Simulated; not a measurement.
Geometry optimisation: input, command and trajectory.

```yaml
crystal:
  lattice:
    - [-2.1025466287, 2.1025466287, 5.497313384]
    - [2.1025466287, -2.1025466287, 5.497313384]
    - [2.1025466287, 2.1025466287, -5.497313384]
  atoms:
    - { symbol: Sr, position: [0.0, 0.0, 0.0] }
    - { symbol: Cu, position: [0.25, 0.75, 0.5] }
    - { symbol: Cu, position: [0.75, 0.25, 0.5] }
    - { symbol: As, position: [0.6291652947, 0.6291652947, 0.0] }
    - { symbol: As, position: [0.3708347053, 0.3708347053, 0.0] }
basis:
  ecutwfc: 420
kpoints:
  mp_grid: { grid: [12, 12, 12] }
hamiltonian:
  xc: lda
scf:
  occupations: { method: gaussian, width: 0.1 }
output:
  forces: true
  stress: true
  eigenvalues: true
relax:
  adjacent_minimum: "off"
  f_tol: 0.005
  max_steps: 50
  cell: { stress_tol: 0.05 }
```

```bash
dft run input.yaml --threads 2 --pin off --max-ram 5120MiB --backend cpu --events-out ev --progress --plain --runs-dir out
```

Level of theory: DFT LDA, scalar-relativistic, plane waves, PAW.

Of 7 frames 7 are shown, positions in Å and forces in eV/Å; the SCF threshold varies from step to step. Steps run on the plane waves of an earlier cell, with a Pulay correction in the pressure. The basis is chosen afresh for the last frame, the zero of the energies, and at times for earlier ones too; energy and pressure step there, also at an unchanged geometry.

```xyz
5
Lattice="-2.1025 2.1025 5.4973 2.1025 -2.1025 5.4973 2.1025 2.1025 -5.4973" Properties=species:S:1:pos:R:3:forces:R:3 pbc="T T T" step=1 free_energy_over_end_meV_per_atom=37.18 pressure_GPa=-6.64
Sr    0.0000    0.0000    0.0000    0.0000    0.0000    0.0000
Cu    2.1025    0.0000    2.7487    0.0000    0.0000    0.0000
Cu    0.0000    2.1025    2.7487    0.0000    0.0000    0.0000
As    0.0000    0.0000    6.9174    0.0000    0.0000    0.3317
As    0.0000    0.0000    4.0772    0.0000    0.0000   -0.3317
5
Lattice="-2.0381 2.0381 5.3377 2.0381 -2.0381 5.3377 2.0381 2.0381 -5.3377" Properties=species:S:1:pos:R:3:forces:R:3 pbc="T T T" step=2 free_energy_over_end_meV_per_atom=3.09 pressure_GPa=-0.30
Sr    0.0000    0.0000    0.0000    0.0000    0.0000    0.0000
Cu    2.0381    0.0000    2.6689    0.0000    0.0000    0.0000
Cu    0.0000    2.0381    2.6689    0.0000    0.0000    0.0000
As    0.0000    0.0000    6.6739    0.0000    0.0000    0.4175
As    0.0000    0.0000    4.0015    0.0000    0.0000   -0.4175
5
Lattice="-2.0428 2.0428 5.3337 2.0428 -2.0428 5.3337 2.0428 2.0428 -5.3337" Properties=species:S:1:pos:R:3:forces:R:3 pbc="T T T" step=3 free_energy_over_end_meV_per_atom=-0.16 pressure_GPa=-0.24
Sr    0.0000    0.0000    0.0000    0.0000    0.0000    0.0000
Cu    2.0428    0.0000    2.6669    0.0000    0.0000    0.0000
Cu    0.0000    2.0428    2.6669    0.0000    0.0000    0.0000
As    0.0000    0.0000    6.7015    0.0000    0.0000    0.1060
As    0.0000    0.0000    3.9659    0.0000    0.0000   -0.1060
5
Lattice="-2.0416 2.0416 5.3319 2.0416 -2.0416 5.3319 2.0416 2.0416 -5.3319" Properties=species:S:1:pos:R:3:forces:R:3 pbc="T T T" step=4 free_energy_over_end_meV_per_atom=-0.41 pressure_GPa=0.05
Sr    0.0000    0.0000    0.0000    0.0000    0.0000    0.0000
Cu    2.0416    0.0000    2.6659    0.0000    0.0000    0.0000
Cu    0.0000    2.0416    2.6659    0.0000    0.0000    0.0000
As    0.0000    0.0000    6.7093    0.0000    0.0000    0.0034
As    0.0000    0.0000    3.9544    0.0000    0.0000   -0.0034
5
Lattice="-2.0416 2.0416 5.3329 2.0416 -2.0416 5.3329 2.0416 2.0416 -5.3329" Properties=species:S:1:pos:R:3:forces:R:3 pbc="T T T" step=5 free_energy_over_end_meV_per_atom=-0.41 pressure_GPa=0.04
Sr    0.0000    0.0000    0.0000    0.0000    0.0000    0.0000
Cu    2.0416    0.0000    2.6665    0.0000    0.0000    0.0000
Cu    0.0000    2.0416    2.6665    0.0000    0.0000    0.0000
As    0.0000    0.0000    6.7109    0.0000    0.0000    0.0022
As    0.0000    0.0000    3.9550    0.0000    0.0000   -0.0022
5
Lattice="-2.0400 2.0400 5.3456 2.0400 -2.0400 5.3456 2.0400 2.0400 -5.3456" Properties=species:S:1:pos:R:3:forces:R:3 pbc="T T T" step=6 free_energy_over_end_meV_per_atom=-0.42 pressure_GPa=0.00
Sr    0.0000    0.0000    0.0000    0.0000    0.0000    0.0000
Cu    2.0400    0.0000    2.6728    0.0000    0.0000    0.0000
Cu    0.0000    2.0400    2.6728    0.0000    0.0000    0.0000
As    0.0000    0.0000    6.7275    0.0000    0.0000    0.0006
As    0.0000    0.0000    3.9637    0.0000    0.0000   -0.0006
5
Lattice="-2.0400 2.0400 5.3456 2.0400 -2.0400 5.3456 2.0400 2.0400 -5.3456" Properties=species:S:1:pos:R:3:forces:R:3 pbc="T T T" step=7 free_energy_over_end_meV_per_atom=0.00 pressure_GPa=-0.01
Sr    0.0000    0.0000    0.0000    0.0000    0.0000    0.0000
Cu    2.0400    0.0000    2.6728    0.0000    0.0000    0.0000
Cu    0.0000    2.0400    2.6728    0.0000    0.0000    0.0000
As    0.0000    0.0000    6.7275    0.0000    0.0000    0.0004
As    0.0000    0.0000    3.9637    0.0000    0.0000   -0.0004
```

It took 2.5 min on 2 threads of Arm Neoverse V2, with other jobs on the host, peak memory 0.77 GiB.